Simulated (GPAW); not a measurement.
A run of GPAW 26.7.0 is set up as follows.

run.py

```python
from ase.calculators.mixing import SumCalculator
from ase.filters import FrechetCellFilter
from ase.io import read, write
from ase.optimize import FIRE
from ase.units import GPa
from dftd3.ase import DFTD3
from gpaw import GPAW, PW, setup_paths

setup_paths.insert(0, '.')

atoms = read('SnS2.cif')

calc = GPAW(mode=PW(600),
            xc='BLYP',
            kpts={'size': (6, 6, 3), 'gamma': True},
            occupations={'name': 'fermi-dirac', 'width': 0.05},
            nbands=24,
            convergence={'density': 1e-05, 'energy': 1e-05},
            eigensolver='davidson',
            maxiter=150,
            txt='gpaw.txt')
atoms.calc = SumCalculator([calc, DFTD3(method='blyp', damping='d3bj')])
opt = FIRE(FrechetCellFilter(atoms, scalar_pressure=-1 * GPa), trajectory='relax.traj', logfile='-')
done = opt.run(fmax=0.05, steps=100)
calc.write('gs.gpw')
write('result.traj', atoms)
print('Converged:', done)
print('Cell:', atoms.cell.cellpar().round(4))
print('Volume:', round(atoms.get_volume(), 4))
print(atoms.get_scaled_positions().round(5))
```

File SnS2.cif:

```cif
data_SnS2
_cell_length_a 3.63900000
_cell_length_b 3.63900000
_cell_length_c 5.86800000
_cell_angle_alpha 90.00000000
_cell_angle_beta 90.00000000
_cell_angle_gamma 120.00000000
_space_group_name_H-M_alt 'P-3m1'
_space_group_name_Hall '-P 3 2"'
_space_group_IT_number 164
loop_
_space_group_symop_operation_xyz
'x,y,z'
'-x,-y,-z'
'-y,x-y,z'
'y,-x+y,-z'
'-x+y,-x,z'
'x-y,x,-z'
'y,x,-z'
'-y,-x,z'
'x-y,-y,-z'
'-x+y,y,z'
'-x,-x+y,-z'
'x,x-y,z'
loop_
_atom_site_label
_atom_site_type_symbol
_atom_site_symmetry_multiplicity
_atom_site_Wyckoff_symbol
_atom_site_fract_x
_atom_site_fract_y
_atom_site_fract_z
_atom_site_occupancy
Sn1 Sn 1 a 0.0000000000 0.0000000000 0.0000000000 1
S1 S 2 d 0.6666666667 0.3333333333 0.7500000000 1
```

Potentials or basis: PAW data sets generated in the run's folder for this functional, pw.

Launch:

```bash
$ gpaw-setup -f BLYP S Sn
$ OMP_NUM_THREADS=1 python run.py
```

Predict the relaxed cell.

a = 3.729 Å, b = 3.729 Å, c = 5.723 Å, α = 90.00°, β = 90.00°, γ = 120.00°.

What does it give for the relaxed volume?

22.98 Å³/atom.

What does it give for the space group after relaxing (to 0.05 Å)?

P-3m1 (No. 164).

The path:
| step | energy change (eV) | largest force (eV/Å) | pressure (GPa) | volume (Å³) |
| --- | --- | --- | --- | --- |
| 1 | 0.0000 | 0.4813 | 2.81 | 67.30 |
| 2 | -0.0104 | 0.3756 | 2.13 | 67.65 |
| 3 | -0.0231 | 0.1952 | 0.95 | 68.32 |
| 4 | -0.0287 | 0.0135 | -0.43 | 69.18 |
| 5 | -0.0243 | 0.1875 | -1.69 | 70.07 |
| 6 | -0.0248 | 0.1788 | -1.66 | 70.05 |
| 7 | -0.0257 | 0.1633 | -1.59 | 70.02 |
| 8 | -0.0270 | 0.1397 | -1.50 | 69.97 |
| 9 | -0.0285 | 0.1096 | -1.38 | 69.91 |
| 10 | -0.0299 | 0.0743 | -1.25 | 69.84 |
| 11 | -0.0313 | 0.0352 | -1.10 | 69.76 |
| 12 | -0.0324 | 0.0060 | -0.96 | 69.69 |
| 13 | -0.0332 | 0.0468 | -0.83 | 69.62 |
| 14 | -0.0339 | 0.0838 | -0.73 | 69.57 |
| 15 | -0.0343 | 0.1113 | -0.68 | 69.54 |
| 16 | -0.0347 | 0.1246 | -0.70 | 69.54 |
| 17 | -0.0352 | 0.1211 | -0.80 | 69.57 |
| 18 | -0.0362 | 0.0993 | -0.99 | 69.62 |
| 19 | -0.0365 | 0.0611 | -1.23 | 69.68 |
| 20 | -0.0369 | 0.0153 | -1.46 | 69.69 |
| 21 | -0.0377 | 0.0216 | -1.60 | 69.59 |
| 22 | -0.0398 | 0.0364 | -1.56 | 69.34 |
| 23 | -0.0430 | 0.0228 | -1.33 | 68.93 |

Caveat: the real-space grid changes only in steps as the cell moves. Zero-point motion and thermal expansion aren't in these numbers.

Time and hardware: the BLYP+D3(BJ) cell relaxation behind this (3 atoms in its input) needed 2.8 min of wall time on one thread of AMD EPYC 9R14 (Zen 4). The host was shared with other jobs.
